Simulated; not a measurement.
## Na₃Cd: what symmetry allows forces and stress to be

```xyz
4
Lattice="-2.5229 2.5229 4.7869 2.5229 -2.5229 4.7869 2.6718 2.6718 -4.7869" Properties=species:S:1:pos:R:3 pbc="T T T"
Na    0.1392    2.6620    2.3935
Na    2.6620    0.1392    2.3935
Na   -0.1899   -0.1899    4.7869
Cd    0.0605    0.0605    0.0000
```

Computed with an electronic-structure code, DFT PBE, scalar-relativistic, plane waves, PAW.

Settings: cutoff 420 eV, Γ-centred mesh 10×10×10 on the computed 4-atom cell, Gaussian smearing of 0.10 eV; no spin polarisation.

This distorted cell has space group Fmm2, with 4 operations.

Task: Without a calculation: in which directions can each atom feel a force?

Result: A force must be left unchanged by every operation that keeps its atom in place, so it lies in the space that those operations leave fixed. Atoms that the group maps onto each other feel forces of one size.
```csv
atom,site symmetry,operations at the site,equivalent to atom,allowed force (Cartesian)
Na1,..2,2,1,"along (0.71, 0.71, 0.00)"
Na2,..2,2,1,"along (0.71, 0.71, 0.00)"
Na3,mm2,4,3,"along (0.71, 0.71, 0.00)"
Cd4,mm2,4,4,"along (0.71, 0.71, 0.00)"
```

That leaves 3 independent force components of 12, tied by 1 condition that the forces sum to zero, so 2 remain. A relaxation in this cell that keeps the symmetry moves the atoms in these directions alone.

Task: And the stress tensor?

Result: It must be invariant under the point group, which leaves 3 independent components: yz, xz vanish; xx = yy.

Task: Do the computed values obey this?

Result: Yes. Forces (eV/Å):
```
Na1 -0.077 -0.077  0.000
Na2 -0.077 -0.077  0.000
Na3  0.183  0.183  0.000
Cd4 -0.029 -0.029  0.000
```

Stress (GPa, compression positive, xx yy zz yz xz xy): -0.51 -0.51 -0.58 0.00 0.00 -0.28. The program imposes the same operations on density, forces and stress, so this confirms the analysis and is no independent test of the calculation.

Timing: the PBE single point behind this (4 atoms in its input) took 1.7 min of wall time on one thread (processor not recorded). The program was a development build.
